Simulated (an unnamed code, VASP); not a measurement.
# TiCo: VASP and the unnamed code over several settings

```
Co Ti
1.0
     2.98611    0.00000    0.00000
     0.00000    2.98611    0.00000
     0.00000    0.00000    2.98611
Co Ti
1 1
Direct
  0.50000 0.50000 0.50000
  0.00000 0.00000 0.00000
```

The cell comes from a database or a generator and needn't be the stable form of this composition.

Single points on this cell with VASP 6.6.1 and the unnamed code. Each row is one pair of runs. Alike in all rows: spin: collinear, ferromagnetic start; k mesh: 9 × 9 × 9; the unnamed code's potentials, cutoff: unnamed-code PAW, 420 eV.

| level | smearing | VASP's potentials, cutoff | gap on the k mesh at the Fermi level (eV), VASP | gap on the k mesh at the Fermi level (eV), the unnamed code | pressure (GPa), VASP | pressure (GPa), the unnamed code | net moment per atom (μB), VASP | net moment per atom (μB), the unnamed code |
| --- | --- | --- | --- | --- | --- | --- | --- | --- |
| PBE | fermi-dirac, width 0.05 eV | VASP PAW PBE potentials, release 64 (Co, Ti_sv), 520 eV | none | ? | -1.1 | ? | 0.40 | ? |
| PBE | gaussian, width 0.05 eV | VASP PAW PBE potentials, release 64 (Co_GW, Ti_sv_GW), 550 eV | none | none | -2.0 | -0.5 | 0.41 | 0.42 |
| PBE | gaussian, width 0.1 eV | VASP PAW PBE potentials, release 64 (Co_GW, Ti_sv_GW), 550 eV | none | none | -2.0 | -0.6 | 0.40 | 0.41 |
| PBEsol | fermi-dirac, width 0.05 eV | VASP PAW PBE potentials, release 64 (Co, Ti_sv), 520 eV | none | none | -8.6 | -8.1 | 0.34 | 0.36 |

Q: Fill in what the unnamed code gave in row 1.

A: gap on the k mesh at the Fermi level (eV): none; pressure (GPa): -0.5; net moment per atom (μB): 0.41.

A gap of «none» marks a metal or a gap that the smearing closes.

Caveats: the PAW data sets were made with another functional, which shifts forces and pressure a little (VASP); the PAW data sets come from PBE, with cores solved anew for the run's functional, which leaves a small shift of forces and pressure (unnamed code).

Wall times: PBE single point in the unnamed code (3 runs), 2.2 to 6 s each on 1 to 2 threads; PBEsol single point in the unnamed code, 5.1 s on one thread. They ran on various AMD EPYC and Intel Xeon processors. Each time covers all that its run computed. The hosts were shared with other jobs. The unnamed code was a development build.
